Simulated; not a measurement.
Input and command of a plane-wave DFT calculation:

```yaml
crystal:
  lattice:
    - [4.8056169626, 0.0, 0.0]
    - [-2.4028084813, 4.1617863705, 0.0]
    - [0.0, 0.0, 7.8804385758]
  atoms:
    - { symbol: Mn, position: [0.1716975233, 0.3433950465, 0.25] }
    - { symbol: Mn, position: [0.8283024767, 0.1716975233, 0.75] }
    - { symbol: Mn, position: [0.3433950465, 0.1716975233, 0.75] }
    - { symbol: Mn, position: [0.6566049535, 0.8283024767, 0.25] }
    - { symbol: Mn, position: [0.0, 0.0, 0.5] }
    - { symbol: Mn, position: [0.0, 0.0, 0.0] }
    - { symbol: Mn, position: [0.8283024767, 0.6566049535, 0.75] }
    - { symbol: Mn, position: [0.1716975233, 0.8283024767, 0.25] }
    - { symbol: Nb, position: [0.3333333333, 0.6666666667, 0.9379309084] }
    - { symbol: Nb, position: [0.6666666667, 0.3333333333, 0.4379309084] }
    - { symbol: Nb, position: [0.6666666667, 0.3333333333, 0.0620690916] }
    - { symbol: Nb, position: [0.3333333333, 0.6666666667, 0.5620690916] }
basis:
  ecutwfc: 420
kpoints:
  mp_grid: { grid: [12, 12, 6] }
hamiltonian:
  xc: pbe
scf:
  occupations: { method: gaussian, width: 0.1 }
output:
  forces: true
  stress: true
  eigenvalues: true
relax:
  adjacent_minimum: "off"
  f_tol: 0.01
  max_steps: 80
  cell: { stress_tol: 0.05 }
```

```bash
dft run input.yaml --threads 4 --pin off --max-ram 10240MiB --backend cpu --events-out ev --progress --plain --runs-dir out
```

Processor: Arm Neoverse V1, 4 threads, on a host shared with other jobs.

Problem. Estimate time, memory and problem size.

Solution. About 120 s on 4 threads of Arm Neoverse V1, on a shared host, peak memory 1.3 GiB. It solves 104 bands at 76 k points (the mesh reduced by the symmetry that the task leaves, which can be less than the crystal's) with about 3039 plane waves (on the last cell), in 33 SCF iterations over 5 ionic steps.
